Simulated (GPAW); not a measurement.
The system is ZnS (Wurtzite-2H).

```
Zn S
1.0
     3.81100    0.00000    0.00000
    -1.90550    3.30042    0.00000
     0.00000    0.00000    6.23400
Zn S
2 2
Direct
  0.66667 0.33333 0.50000
  0.33333 0.66667 0.00000
  0.66667 0.33333 0.88500
  0.33333 0.66667 0.38500
```

| Property | Result |
| --- | --- |
| Program | GPAW 26.7.0 |
| Task | relaxation of cell and atoms |
| Functional | revPBE |
| Dispersion | D3(BJ) |
| Potentials or basis | the program's PAW data sets (release 1.2.1) made for this functional |
| Cutoff | 600 eV |
| Basis | pw |
| k mesh | 8 × 8 × 5 |
| Occupations | fermi-dirac, width 0.05 eV |
| Spin | no spin polarisation |

At the start: pressure -1.2 GPa; volume 19.60 Å³/atom.

Question: Where does the relaxation end?

Answer: Over 8 steps the energy falls by 7.4 meV/atom and the volume is 19.24 Å³/atom (-1.8 %); space group P6_3mc (No. 186, to 0.05 Å).

The path:
| step | energy change (eV) | largest force (eV/Å) | pressure (GPa) | volume (Å³) |
| --- | --- | --- | --- | --- |
| 1 | 0.0000 | 0.3444 | -1.18 | 78.41 |
| 2 | -0.0077 | 0.2949 | -1.12 | 78.29 |
| 3 | -0.0258 | 0.0859 | -0.45 | 77.47 |
| 4 | -0.0271 | 0.0047 | -0.56 | 77.57 |
| 5 | -0.0275 | 0.0062 | -0.49 | 77.50 |
| 6 | -0.0290 | 0.0142 | 0.18 | 76.83 |
| 7 | -0.0291 | 0.0130 | 0.18 | 76.83 |
| 8 | -0.0296 | 0.0014 | 0.02 | 76.96 |

Final structure:
```
Zn S
1.0
     3.78014    0.00000    0.00000
    -1.89007    3.27369    0.00000
     0.00000    0.00000    6.21928
Zn S
2 2
Direct
  0.66667 0.33333 0.50586
  0.33333 0.66667 0.00586
  0.66667 0.33333 0.87914
  0.33333 0.66667 0.37914
```

Caveat: the real-space grid changes only in steps as the cell moves.

The revPBE+D3(BJ) cell relaxation behind this (4 atoms in its input) took 13 min (wall time) on one thread of Arm Neoverse N1. The host was shared with other jobs, which can slow a run.
